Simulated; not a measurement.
CsTiAlO4 (Imm2) from a database of computed structures, relaxed with r2SCAN. The symmetry is Imm2 (No. 44, orthorhombic); a = 5.752 Å, b = 8.967 Å, c = 9.986 Å in the conventional setting, 18.40 Å³ an atom. Cs is surrounded by 11 O at 3.20–3.81 Å; Cs is surrounded by 10 O at 3.19–3.85 Å; Ti is surrounded by 4 O at 1.79–1.83 Å; Al is surrounded by 4 O at 1.70–1.77 Å; O is surrounded by 1 Al at 1.77 Å and 1 Ti at 1.81 Å and 2 Cs at 3.19–3.20 Å; O is surrounded by 1 Al at 1.76 Å and 1 Ti at 1.79 Å and 4 Cs at 3.56–3.81 Å; O is surrounded by 2 Al at 1.70 Å and 3 Cs at 3.42–3.85 Å; O is surrounded by 2 Ti at 1.83 Å and 2 Cs at 3.53 Å.

```
CELL_PARAMETERS angstrom
-2.87614 4.48373 4.99299
2.87614 -4.48373 4.99299
2.87614 4.48373 -4.99299
ATOMIC_POSITIONS crystal
Cs 0.45672 0.95672 0.50000
Cs 0.05527 0.05527 0.00000
Ti 0.46540 0.66936 0.79604
Ti 0.87332 0.66936 0.20396
Al 0.64209 0.32924 0.31284
Al 0.01640 0.32924 0.68716
O 0.02959 0.50340 0.01970
O 0.02959 0.00990 0.52619
O 0.48370 0.50340 0.47381
O 0.48370 0.00990 0.98030
O 0.77556 0.50169 0.27387
O 0.22783 0.50169 0.72613
O 0.79959 0.29959 0.50000
O 0.66124 0.66124 0.00000
```

3 runs of the program on this cell differ in the functional (and in the settings that go with it). Levels are in eV from each run's valence top; v1 is the last filled band, c1 the first empty one.

Run A, mean stress 0.0 GPa (compression positive):
```
point     v2     v1    c1    c2
    Γ  -0.23  -0.13  4.58  4.69
   F₂  -0.13  -0.08  4.52  4.71
    X  -0.21  -0.01  4.52  4.59
```

Run B, mean stress +2.6 GPa (compression positive):
```
point     v2     v1    c1    c2
    Γ  -0.23  -0.13  4.14  4.26
   F₂  -0.13  -0.09  4.08  4.27
    X  -0.20  -0.01  4.08  4.15
```

Run C, mean stress -0.5 GPa (compression positive):
```
point     v2     v1    c1    c2
    Γ  -0.23  -0.11  6.58  6.65
   F₂  -0.14  -0.08  6.61  6.80
    X  -0.17  -0.01  6.62  6.68
```

Task: Match the runs to PBE, r2SCAN, PBE0.

Result: A is r2SCAN, B is PBE, C is PBE0. In order of the gap: PBE 4.06, r2SCAN 4.51, PBE0 6.58 eV. The stress vanishes for r2SCAN, which relaxed the cell.

Calculated for a static, non-magnetic cell.

The runs are scalar-relativistic, without spin-orbit coupling.

The stress of a hybrid is loosely converged in these runs.

Wall time of the runs with 14 atoms in the input: PBE band structure, 4.9 s; r2SCAN single point, 5.6 s; PBE relaxation, 9.8 s; r2SCAN relaxation, 26 s; PBE0 single point, 2.7 min. They ran on one NVIDIA H100 GPU, with 2 threads of AMD EPYC 7R13 (Zen 3). This isn't a like-for-like benchmark. The hosts were shared with other jobs. The program was a development build.
